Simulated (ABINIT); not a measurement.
The system is TePd.

```xyz
4
Lattice="4.1521 0.0000 0.0000 -2.0760 3.5958 0.0000 0.0000 0.0000 5.6719" Properties=species:S:1:pos:R:3 pbc="T T T"
Te    2.0761    1.1986    4.2539
Te    0.0000    2.3972    1.4180
Pd    0.0000    0.0000    2.8359
Pd    0.0000    0.0000    0.0000
```

```yaml
Program: ABINIT 10.8.3 (patched build)
Task: relaxation of cell and atoms
Functional: LDA
Potentials_or_basis: JTH PAW LDA v2.0
Cutoff: 599 eV
k_mesh: 7 × 7 × 5
Occupations: fermi-dirac, width 0.05 eV
Spin: no spin polarisation
```

At the start: pressure -2.4 GPa; volume 21.17 Å³/atom.

Problem. Where does the relaxation end?

Solution. Over 5 steps the energy falls by 4.3 meV/atom and the volume is 20.73 Å³/atom (-2.1 %); space group P6_3/mmc (No. 194, to 0.05 Å).

The path:
```
step  energy change (eV)  largest force (eV/Å)  pressure (GPa)  volume (Å³)
   1              0.0000                0.0000           -2.42        84.68
   2             -0.0084                0.0000           -1.57        84.06
   3             -0.0152                0.0000            0.18        82.84
   4             -0.0155                0.0000            0.15        82.86
   5             -0.0172                0.0000            0.01        82.94
```

Final structure:
```cif
data_structure
_symmetry_space_group_name_H-M 'P 1'
_symmetry_Int_Tables_number 1
_cell_length_a 4.1464
_cell_length_b 4.1464
_cell_length_c 5.5704
_cell_angle_alpha 90.000
_cell_angle_beta 90.000
_cell_angle_gamma 120.000
_cell_volume 82.94
loop_
_atom_site_label
_atom_site_type_symbol
_atom_site_fract_x
_atom_site_fract_y
_atom_site_fract_z
_atom_site_occupancy
Te1 Te 0.66667 0.33333 0.75000 1
Te2 Te 0.33333 0.66667 0.25000 1
Pd1 Pd 0.00000 0.00000 0.50000 1
Pd2 Pd 0.00000 0.00000 0.00000 1
```

Timing: the LDA cell relaxation behind this (4 atoms in its input) took 6.4 min on one thread of Intel Xeon 6975P-C (Granite Rapids). The command was `abinit run.abi > log 2>&1`. The host was shared with other jobs.
